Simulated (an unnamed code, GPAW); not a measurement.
## Measured and computed band gap of 7 crystals

Computed band gap (eV) beside measured values. Gaps hold for the cell as given (a database cell, not always the measured one). They are the smaller of the mesh's gap and, where one was run, the band path's. † marks indirect gaps read on the mesh alone; where an edge lies between its points they come out too high, by up to a few tenths of an eV. Brackets give the space group and the cell's volume in Å³ per atom. Spin polarisation and spin-orbit coupling are off unless named.

- PBE: unnamed code (all-electron LAPW, scalar-relativistic) for SiC, GaAs, PbTe, BN, MgO, PbSe; GPAW (GPAW PAW data sets (gpaw-data 1.2.1)) for C; cutoff 600 eV for plane waves; k meshes of 343 to 1331 points
- PBE0: unnamed code (PAW datasets made for the crystal); cutoffs 270 to 600 eV; k meshes of 216 to 1000 points

| crystal | measured | T (K) | PBE | PBE0 |
| --- | --- | --- | --- | --- |
| SiC (F-43m; 10.35) | 2.42 | - | 1.36† | ? |
| GaAs (F-43m; 22.59) | 1.52 | 1 | 0.52 | 2.02 |
| PbTe (Fm-3m; 33.73) | 0.19 | 4 | 0.73 | ? |
| BN (F-43m; 5.96) | 6.4 | 300 | 4.46† | 6.53† |
| C (Fd-3m; 5.67) | 5.47 | 300 | 4.17† | ? |
| MgO (Fm-3m; 9.22) | 7.77 | 295 | 4.86 | 7.36 |
| PbSe (Fm-3m; 28.67) | 0.28 | 300 | 0.29 | 1.23 |

Measured values are compiled from printed reference works, often rounded. A dash under T means that the source gives none. Measured gaps of wide-gap crystals can be optical edges, which lie under the fundamental gap.

Question: What would PBE0 give where the table is open?

Answer: SiC 2.95†; PbTe 1.65; C 6.07† eV. Over all rows, as printed, its mean signed error is +0.54 eV and its mean absolute error 0.65 eV. The runs are for a static lattice, while the measurements hold temperature and zero-point motion. No column holds spin-orbit coupling, which bears on the band edges of GaAs, PbTe, PbSe and lowers the gaps of lead salts by tenths of an eV. Exact exchange on meshes of this size isn't fully converged. Semilocal gaps of lead salts at or over the measured ones come from the missing coupling. Columns can differ in programs, potentials, basis sets, cutoffs, meshes, task and smearing within a row, which adds scatter of its own. Where several set-ups ran one level, the entry is one near their median; a run lay far from it for MgO, PbSe, BN, PbTe, GaAs.

Wall-clock times, where recorded: PBE single point in the unnamed code (2 atoms), 7.8 s; PBE band structure in the unnamed code (4 runs, 2 atoms), 6.2 to 41 s each; PBE phonon run in the unnamed code, 30 s; PBE0 single point in the unnamed code (6 runs, 2 atoms), 58 s to 23 min each. They ran on one thread of various AMD EPYC, Arm Neoverse and Intel Xeon processors. Each time covers all that its run computed. The hosts were shared, so the times are rough. The unnamed code was a development build.
